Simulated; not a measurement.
# Ionic part of the dielectric constant of MgSe at 12 GPa, mode by mode

All numbers below come from DFT LDA, scalar-relativistic, plane waves, PAW. Settings: 420 eV plane-wave cutoff, Γ-centred 8×8×8 mesh, fixed occupations. No spin polarisation. Phonons by linear response, acoustic sum rule imposed.

The structure is cubic, space group F-43m (No. 216). Conventional cell: a = 5.553 Å, b = 5.553 Å, c = 5.553 Å, α = 90.00°, β = 90.00°, γ = 90.00°. Mg (site symmetry -43m) is surrounded by 4 Se at 2.40 Å. Se (site symmetry -43m) has 4 Mg at 2.40 Å as nearest neighbours.

Other phases may be more stable at this pressure.

The primitive cell has V = 42.80 Å³ and ε∞,xx = 4.853. Each polar mode adds Δε = (4.92064×10⁷/V)·S/ν² along x, with S its oscillator strength in e²/amu, ν in cm⁻¹ and V in Å³.

Problem. From these modes, find each Δε and ε0,xx.
| ν (cm⁻¹) | S_xx (e²/amu) |
| --- | --- |
| 354.1 | 0.1663 |

Solution.
```csv
ν (cm⁻¹),Δε
354.1,1.52
```

The sum is 1.524, so ε0,xx = 6.38; the run's tensor has 6.38.

Problem. Where do the longitudinal modes lie for a wave vector along x?

Solution. At 406 cm⁻¹. The Lyddane–Sachs–Teller product Π(ν_LO/ν_TO)² = 1.31 matches ε0/ε∞ = 1.31.

This zinc-blende form isn't the usual stable structure of the compound at low pressure.

Cost: the LDA phonon run behind this needed 1.8 min of wall time on one thread (processor not recorded). Launch command: `dft run input.yaml --threads 1 --pin off --max-ram 1228MiB --backend cpu --events-out ev --progress --plain --runs-dir out`. The program was a development build.
